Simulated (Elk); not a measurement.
This Elk 11.2.3 (patched build) run on LiO needs a look.

File run.py:

```python
from ase.io import read
from ase.calculators.elk import ELK, ElkProfile

atoms = read("LiO.cif")
params = {
    'tasks': [[0]],
    'xctype': [100, 208, 12],
    'ngridk': [1, 1, 1],
    'rgkmax': 8.0,
    'gmaxvr': 14.0,
    'lmaxapw': 9,
    'lmaxo': 8,
    'nrmtscf': 1.5,
    'nempty': 8,
    'epsengy': 1e-05,
    'maxscl': 75,
    'stype': 3,
    'swidth': 0.000999986,
    'metagga': True,
}
atoms.calc = ELK(profile=ElkProfile(command="elk", sppath="./"), directory=".", **params)
print("energy (eV)", atoms.get_potential_energy())
print("Fermi level (eV)", atoms.calc.get_fermi_level())
```

File LiO.cif:

```cif
data_LiO
_cell_length_a 2.53812100
_cell_length_b 2.53812100
_cell_length_c 2.53812100
_cell_angle_alpha 90.00000000
_cell_angle_beta 90.00000000
_cell_angle_gamma 90.00000000
_space_group_name_H-M_alt 'P1'
_space_group_name_Hall 'P 1'
_space_group_IT_number 1
loop_
_space_group_symop_operation_xyz
'x,y,z'
loop_
_atom_site_label
_atom_site_type_symbol
_atom_site_symmetry_multiplicity
_atom_site_Wyckoff_symbol
_atom_site_fract_x
_atom_site_fract_y
_atom_site_fract_z
_atom_site_occupancy
O1 O 1 a 0.0000000000 0.0000000000 0.0000000000 1
Li1 Li 1 a 0.5000000000 0.5000000000 0.5000000000 1
```

O.in

```
 'O'                                        : spsymb
 'oxygen'                                   : spname
  -8.00000                                  : spzn
   29165.12205                              : spmass
  0.707107E-06    1.8000    30.4661    300    : rminsp, rmt, rmaxsp, nrmt
   4                                        : nstsp
   1   0   1   2.00000  T                   : nsp, lsp, ksp, occsp, spcore
   2   0   1   2.00000  F
   2   1   1   2.00000  F
   2   1   2   2.00000  F
   1                                        : apword
    0.1500   0  F                           : apwe0, apwdm, apwve
   0                                        : nlx
   3                                        : nlorb
   0   2                                    : lorbl, lorbord
    0.1500   0  F                           : lorbe0, lorbdm, lorbve
    0.1500   1  F
   1   2                                    : lorbl, lorbord
    0.1500   0  F                           : lorbe0, lorbdm, lorbve
    0.1500   1  F
   0   2                                    : lorbl, lorbord
    0.1500   0  F                           : lorbe0, lorbdm, lorbve
   -0.8727   0  T
```

File Li.in:

```
 'Li'                                       : spsymb
 'lithium'                                  : spname
  -3.00000                                  : spzn
   12652.66898                              : spmass
  0.115470E-05    1.8000    55.0825    300    : rminsp, rmt, rmaxsp, nrmt
   2                                        : nstsp
   1   0   1   2.00000  F                   : nsp, lsp, ksp, occsp, spcore
   2   0   1   1.00000  F
   1                                        : apword
    0.1500   0  F                           : apwe0, apwdm, apwve
   0                                        : nlx
   3                                        : nlorb
   0   2                                    : lorbl, lorbord
    0.1500   0  F                           : lorbe0, lorbdm, lorbve
    0.1500   1  F
   1   2                                    : lorbl, lorbord
    0.1500   0  F                           : lorbe0, lorbdm, lorbve
    0.1500   1  F
   0   2                                    : lorbl, lorbord
    0.1500   0  F                           : lorbe0, lorbdm, lorbve
   -1.8784   0  T
```

Potentials or basis: APW+lo.

Launch:

```console
$ OMP_NUM_THREADS=4 python run.py
```

INFO.OUT:

```text
┌─────────────────────────┐
│ Elk code version 11.2.3 │
└─────────────────────────┘

All units are atomic (Hartree, Bohr, etc.)

┌─────────────────────────────────────────────────┐
│ Ground-state run starting from atomic densities │
└─────────────────────────────────────────────────┘

Lattice vectors :
   4.796353564       0.000000000       0.000000000
   0.000000000       4.796353564       0.000000000
   0.000000000       0.000000000       4.796353564

Reciprocal lattice vectors :
   1.309992106       0.000000000       0.000000000
   0.000000000       1.309992106       0.000000000
   0.000000000       0.000000000       1.309992106

Unit cell volume      :    110.3401498
Brillouin zone volume :    2.248050360

[... 238 lines left out ...]
 error                       :   0.2801617628E-04

Tran-Blaha '09 constant c :    1.667883825

RMS change in Kohn-Sham potential (target) :   0.3621775823E-01 (   1000000.000    )
Absolute change in total energy (target)   :   0.5514843480E-06 (  0.1000000000E-05)

Convergence targets achieved

┌──────────────────┐
│ Loop number : 31 │
└──────────────────┘

Energies :
 Fermi                       :     0.23583640771820
 sum of occupied eigenvalues :     -40.102365820362
 electron kinetic            :      86.419874251756
 core electron kinetic       :      60.865319614840
 Coulomb                     :     -157.91571210371
 Coulomb potential           :     -111.79405449273
 nuclear-nuclear             :     -25.604413764385
 electron-nuclear            :     -153.64890751583
 Madelung                    :     -102.01868485735
 xc potential                :     -14.728185579388
 exchange                    :      0.0000000000000
 correlation                 :      0.0000000000000
 electron entropic           :    -0.27033294062137E-02
 total energy                :     -71.498541181363
[... 10 lines left out ...]
 core                        :    2.000000000
 valence                     :    9.000000000
 interstitial                :   0.9372134219
 muffin-tins (core leakage)
  species : 1 (O)
   atom 1                    :    7.974907893     ( -0.2618636064E-07)
  species : 2 (Li)
   atom 1                    :    2.087878685     (   0.000000000    )
 total in muffin-tins        :    10.06278658
 total calculated charge     :    11.00002802
 total charge                :    11.00000000
 error                       :   0.2801624037E-04

Tran-Blaha '09 constant c :    1.667884146

┌──────────────────────────────┐
│ Self-consistent loop stopped │
└──────────────────────────────┘

Wrote STATE.OUT
```

On the terminal:

```text
┌─────────────────────────────────┐
│ Elk code version 11.2.3 started │
└─────────────────────────────────┘

Info(readinput): parameters set by metagga option
 lmaxi : 2
 gmaxvr :    16.00000000
 nrmtscf :    3.000000000
 msmgmt : 4
 epspot :    1000000.000
 epsengy :   0.1000000000E-05
 rminall :   0.1000000000E-04

┌──────────────────┐
│ Current task : 0 │
└──────────────────┘

┌──────────────────┐
│ Elk code stopped │
└──────────────────┘
```

Problem. How did it end, and where is the flaw?

Solution. Self-consistency was reached. The input holds a flaw that was put in on purpose: one k point. The program doesn't stop on it, so the numbers can't be trusted though the run ends normally.

Cost: the TB-mBJ single point behind this (2 atoms in its input) took 11 s of wall time on 4 threads of Arm Neoverse N1. The host was shared with other jobs.
